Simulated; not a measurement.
GaP, 4 atoms in the cell. It takes space group P6_3mc (No. 186, hexagonal). The conventional cell has a = 3.842 Å, b = 3.842 Å, c = 6.333 Å, α = 90.00°, β = 90.00°, γ = 120.00°. Ga (site symmetry 3m) is surrounded by 4 P at 2.36 to 2.37 Å. P (site symmetry 3m) has 4 Ga at 2.36 to 2.37 Å as nearest neighbours. Measurements of this composition are mostly on another form, of space group No. 216.

- Program: an electronic-structure code
- Task: band structure
- Functional: PBE
- Potentials or basis: built-in PAW
- Cutoff: 420 eV (not typed: the program's choice for these potentials)
- k mesh: 8 × 8 × 4
- Occupations: fermi-dirac, width 0.05 eV
- Spin: no spin polarisation
- Path: [["G", "M", "K", "G", "A", "L", "H", "A"], ["L", "M"], ["K", "H"]]
- Points for each segment of the path: 14

Potentials or basis: built-in PAW.

Command:

```bash
$ dft run input.yaml --threads 2 --pin off --max-ram 5632MiB --backend cpu --events-out ev --progress --plain --runs-dir out
```

Hardware: 2 threads of AMD EPYC (Zen 3), with other jobs on the host.

Q: How long does it take, and how much memory?

A: Run time: 24 s on 2 threads of AMD EPYC (Zen 3) (shared host), peak memory 0.42 GiB. Counts: scf iterations 7, plane waves 1581, k points 30, bands 28.
